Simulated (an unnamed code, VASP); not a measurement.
LiHF2: VASP beside the unnamed code

```xyz
4
Lattice="2.4860 -1.4423 -0.2375 2.4860 1.4423 -0.2375 -2.8576 0.0000 4.6222" Properties=species:S:1:pos:R:3 pbc="T T T"
Li    0.0000    0.0000    0.0000
H    -1.4288    0.0000    2.3111
F    -1.5097    0.2121    3.4398
F     3.1999    0.2121    0.7074
```

Change from the starting cell: all F atoms moved -0.300 Å, as atom 3 along Cartesian [1 -1 0].

Alike in both runs: task single point; functional LDA; k mesh 10 × 10 × 6; occupations gaussian, width 0.05 eV; no spin polarisation.

|  | VASP | unnamed code |
| --- | --- | --- |
| version | VASP 6.6.1 | unnamed code |
| potentials or method | VASP PAW LDA potentials, release 64 (Li_sv, H, F) | scalar-relativistic, plane waves, PAW |
| plane-wave cutoff (eV) | 520 | 420 |
| valence electrons in the cell | 18 | 18 |

The unnamed code gave:

- gap on the k mesh at the Fermi level (eV): 7.76
- least direct gap on the mesh (eV): 7.76
- rms of the force components (eV/Å): 0.762

Estimate VASP's values.

gap on the k mesh at the Fermi level (eV): 7.72; least direct gap on the mesh (eV): 7.72; rms of the force components (eV/Å): 0.739.

Atom by atom the forces differ by 0.039 eV/Å (rms over components).

Caveats: forces of over 1 eV/Å show positions far from the minimum, so gaps and moduli don't describe the material at rest. A k mesh can miss the band edges.
